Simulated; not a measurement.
Mg2Ge: the effect of functional

The system is Mg2Ge.

```
Ge Mg
1.0
     0.00000    3.16760    3.16760
     3.16760    0.00000    3.16760
     3.16760    3.16760    0.00000
Ge Mg
1 2
Cartesian
  0.0000 0.0000 0.0000
  4.7514 4.7514 4.7514
  1.5838 1.5838 1.5838
```

The cell isn't the ideal one: volume scaled by 0.98.

Alike in all runs:

```yaml
Program: an electronic-structure code
Task: single point
Potentials_or_basis: built-in PAW
k_mesh: 7 × 7 × 7
Occupations: fermi-dirac, width 0.05 eV
Spin: no spin polarisation
```

Q: One run gave: gap on the mesh 0.21 eV; pressure 0.7 GPa. Which functional did it use?
A. LDA
B. PBEsol
C. r2SCAN

A: B.

```tsv
functional	cutoff	gap on the mesh (eV)	pressure (GPa)
r2SCAN	500 eV (not typed: the program's choice for these potentials)	0.57	0.8
LDA	420 eV (not typed: the program's choice for these potentials)	0.26	-1.3
PBEsol	420 eV (not typed: the program's choice for these potentials)	0.21	0.7
```

Caveats: odd divisions of the mesh miss points on the zone boundary, where band edges often lie, so the gap on the mesh can be too wide; the PAW data sets come from PBE, with cores solved anew for the run's functional, which leaves a small shift of forces and pressure.

A k mesh can miss the band edges.

Wall times with 3 atoms in the input: PBEsol single point, 1.6 s; LDA single point, 1.9 s; r2SCAN single point, 4.3 s. They ran on 2 threads of Arm Neoverse N1. Launch command: `dft run input.yaml --threads 2 --pin off --max-ram 5632MiB --backend cpu --events-out ev --progress --plain --runs-dir out`. Each time covers all that its run computed. The hosts were shared, and the program was a development build.
